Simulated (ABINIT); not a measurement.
The system is CaC2.

```
CELL_PARAMETERS angstrom
-1.93430 1.93430 3.20211
1.93430 -1.93430 3.20211
1.93430 1.93430 -3.20211
ATOMIC_POSITIONS crystal
Ca 0.00000 0.00000 0.00000
C 0.40211 0.40211 0.00000
C 0.59789 0.59789 0.00000
```

The cell comes from a database or a generator and needn't be the stable form of this composition.

Base run:

| Property | Result |
| --- | --- |
| Program | ABINIT 10.8.3 (patched build) |
| Functional | PBEsol |
| Potentials or basis | PseudoDojo NC SR PBEsol v0.4.1 standard |
| Cutoff | 1116 eV |
| k mesh | 10 × 10 × 10 |
| Occupations | fermi-dirac, width 0.05 eV |
| Spin | no spin polarisation |

Its results: band gap on the k mesh 1.21 eV, indirect (least direct gap 2.26 eV); pressure -1.2 GPa; largest force 0.757 eV/Å.

Q: The run is repeated on the same cell with these changes: functional from PBEsol to LDA; potentials or basis from PseudoDojo NC SR PBEsol v0.4.1 standard to JTH PAW LDA v2.0; cutoff from 1116 eV to 517 eV. What comes out?

A: Band gap on the k mesh 1.17 eV, indirect (least direct gap 2.23 eV); pressure -4.5 GPa; largest force 0.176 eV/Å.

Caveats: the atomic spheres overlap (some runs).

Wall-clock times with 3 atoms in the input: LDA band structure, 14 s; PBEsol band structure, 57 s. They ran on 4 MPI ranks of Intel Xeon 6975P-C (Granite Rapids). Launch command: `mpirun --bind-to none -np 4 abinit run.abi > log 2>&1`. This isn't a like-for-like benchmark. The hosts were shared with other jobs.
